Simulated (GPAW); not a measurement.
Set up this calculation in GPAW 26.7.0, as an ASE script.

```yaml
Task: relaxation of cell and atoms
Functional: PBEsol
Dispersion: D3
Potentials_or_basis: PAW data sets generated in the run's folder for this functional
Cutoff: 600 eV
Basis: pw
k_mesh: 5 × 5 × 5
Occupations: fermi-dirac, width 0.05 eV
Spin: no spin polarisation
Maxiter: 150
Optimizer: BFGS
Fmax: 0.02 eV/Å
Max_steps: 60
Convergence: density=1e-05 forces=0.0001
```

The system is Al2Cu (Khatyrkite).

```
Cu Al
1.0
    -3.03350    3.03350    2.43850
     3.03350   -3.03350    2.43850
     3.03350    3.03350   -2.43850
Cu Al
2 4
Direct
  0.25000 0.25000 0.00000
  0.75000 0.75000 0.00000
  0.34190 0.15810 0.50000
  0.84190 0.34190 0.18380
  0.65810 0.84190 0.50000
  0.15810 0.65810 0.81620
```

The input as run:

run.py

```python
from ase import Atoms
from ase.calculators.mixing import SumCalculator
from ase.filters import FrechetCellFilter
from ase.io import write
from ase.optimize import BFGS
from dftd3.ase import DFTD3
from gpaw import GPAW, PW, setup_paths

setup_paths.insert(0, '.')

atoms = Atoms(['Cu', 'Cu', 'Al', 'Al', 'Al', 'Al'],
              cell=[[-3.0335, 3.0335, 2.4385],
                    [3.0335, -3.0335, 2.4385],
                    [3.0335, 3.0335, -2.4385]],
              scaled_positions=[[0.25, 0.25, 0.0],
                                [0.75, 0.75, 0.0],
                                [0.3419, 0.1581, 0.5],
                                [0.8419, 0.3419, 0.1838],
                                [0.6581, 0.8419, 0.5],
                                [0.1581, 0.6581, 0.8162]],
              pbc=True)

calc = GPAW(mode=PW(600),
            xc='PBEsol',
            kpts={'size': (5, 5, 5), 'gamma': True},
            occupations={'name': 'fermi-dirac', 'width': 0.05},
            nbands=35,
            convergence={'density': 1e-05, 'forces': 0.0001},
            maxiter=150,
            txt='gpaw.txt')
atoms.calc = SumCalculator([calc, DFTD3(method='pbesol', damping='d3zero')])
opt = BFGS(FrechetCellFilter(atoms), trajectory='relax.traj', logfile='-')
done = opt.run(fmax=0.02, steps=60)
calc.write('gs.gpw')
write('result.traj', atoms)
print('Converged:', done)
print('Cell:', atoms.cell.cellpar().round(4))
print('Volume:', round(atoms.get_volume(), 4))
print(atoms.get_scaled_positions().round(5))
```

Potentials or basis: PAW data sets generated in the run's folder for this functional, pw.

Run with:

```bash
$ gpaw-setup -f PBEsol Al Cu
$ OMP_NUM_THREADS=1 python run.py
```

It gave:

```
Relaxed volume                         : 13.98 Å³/atom
Relaxed cell                           : a = 4.837 Å, b = 4.837 Å, c = 4.837 Å, α = 103.57°, β = 103.57°, γ = 122.05°
Space group after relaxing (to 0.05 Å) : I4/mcm (No. 140)
Energy gained by relaxing              : 26.4 meV/atom
Ionic steps                            : 11
Pressure after relaxing                : 0.1 GPa
Band gap on the k mesh                 : none (metal or under the smearing width)
Dispersion energy per atom             : -0.249 eV
```

Caveat: with this Cu data set, volumes or pressures lay over 1.5 % or 2 GPa off other programs in two to four cells of ten; the real-space grid changes only in steps as the cell moves; pairwise dispersion overbinds metals, which lowers pressure and volume.

It took 6.3 min on 1 thread of Arm Neoverse V2 (shared host), peak memory 0.32 GiB.
